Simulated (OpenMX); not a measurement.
# SiF4 under changes of volume

One of the cells (15.624 Å³/atom); the others are scaled copies at fixed shape and fractional positions:

```
Si F
1.0
    -2.67526    2.67036    2.71876
     2.70237   -2.65545    2.73097
     2.67801    2.65820   -2.70385
Si F
1 4
Direct
  0.01900 0.00634 0.97946
  0.32750 0.34149 0.32796
  0.64654 0.99518 0.99543
  0.99511 0.94608 0.63028
  0.01185 0.71091 0.06687
```

```yaml
Program: OpenMX 3.8.5
Functional: LDA
Potentials_or_basis: OpenMX 2013 LDA set, Si7.0-s2p2d1, F6.0-s2p2d1, fixed grid of 45 × 45 × 45 points
k_mesh: 7 × 7 × 7
Occupations: fermi-dirac, width 0.05 eV
Spin: no spin polarisation
```

```tsv
volume (Å³/atom)	energy over the lowest point (meV/atom)	gap on the mesh (eV)	largest force (eV/Å)
14.686	14.36	6.91	6.259
14.999	?	?	?
15.311	0.74	6.66	5.847
15.624	0.00	6.53	5.661
15.936	2.79	6.41	5.486
16.249	8.77	6.28	5.322
16.561	17.63	6.16	5.169
```

Q: What does the run at 14.999 Å³/atom give?

A: Energy over the lowest point 5.38 meV/atom; gap on the mesh 6.79 eV; largest force 6.046 eV/Å.

Worked out: A Birch-Murnaghan fit of order 3 (a polynomial in V^(-2/3)) to the other rows has its minimum at 15.53 Å³/atom with B0 = V·E''(V) = 93 GPa and B' = 4.0 at fixed shape and positions, which overstates the stiffness. It gives 5.38 meV/atom at 14.999 Å³/atom, against the run's 5.38. A straight line through the other rows of the gap, of slope -6.25 eV per unit of ln V, gives 6.78 eV, against the run's 6.79.

Energies are extrapolated to zero smearing.

Caveats: an odd mesh through Γ misses points on the zone boundary, where band edges often lie; the basis of atomic orbitals isn't converged, which shifts pressures, moduli and gaps; forces of over 1 eV/Å show positions far from the minimum, so gaps and moduli don't describe the material at rest.

Timing: 7 timed runs behind this (LDA single point; inputs of 5 atoms) needed 55 to 63 s of wall time each (median 58 s), on one thread of AMD EPYC 9R45 (Zen 5). Launch command: `openmx SiF4.dat -nt 1 > SiF4.std`. The hosts were shared, so the times are rough.
